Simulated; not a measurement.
# GePt$_{3}$ (C2/m) under several functionals

Plane-wave DFT with scalar-relativistic PAW potentials. The same structure was relaxed (cell and atoms, symmetry kept) in separate runs at each level. Whether it is the stable form of this composition wasn't checked. No spin polarisation.

| level | cutoff (eV) | k mesh | V (Å³/atom) | a (Å) | b (Å) | c (Å) | β (°) | B0 (GPa) |
| --- | --- | --- | --- | --- | --- | --- | --- | --- |
| LDA | 420 | 8×8×10 | 14.793 | 7.793 | 7.777 | 5.434 | 134.043 | – |
| PBEsol | 420 | 8×8×10 | 15.075 | 7.834 | 7.825 | 5.474 | 134.045 | 227 |
| PBE | 420 | 8×8×10 | 15.710 | 7.955 | 7.944 | 5.536 | 134.075 | – |

Problem. Where does r2SCAN (500 eV, k mesh 8×8×10) fall?

Solution. V (Å³/atom) 15.370, a (Å) 7.867, b (Å) 7.892, c (Å) 5.478, β (°) 133.695. Its volume is between those of PBEsol and PBE. The usual order of volumes, LDA < PBEsol < PBE, holds here (14.793, 15.075, 15.710 Å³/atom). As a rule LDA overbinds; PBEsol, built on the gradient expansion of slowly varying densities, lies between LDA and PBE; PBE's stronger gradient term for exchange weakens bonds. r2SCAN lies 2.2 % under PBE in volume.

Spin–orbit coupling is left out, which can shift energies with elements as heavy as these.

Wall-clock times with 8 atoms in the input, where recorded: PBEsol fixed-volume relaxation (7 runs), 86 s to 2.2 min each on 2 threads of AMD EPYC 9R45 (Zen 5); LDA cell relaxation, 4.9 min on 4 threads of Intel Xeon Platinum 8259CL (Skylake/Cascade Lake). The times give a sense of scale, and aren't a controlled comparison. The hosts were shared, and the program was a development build.
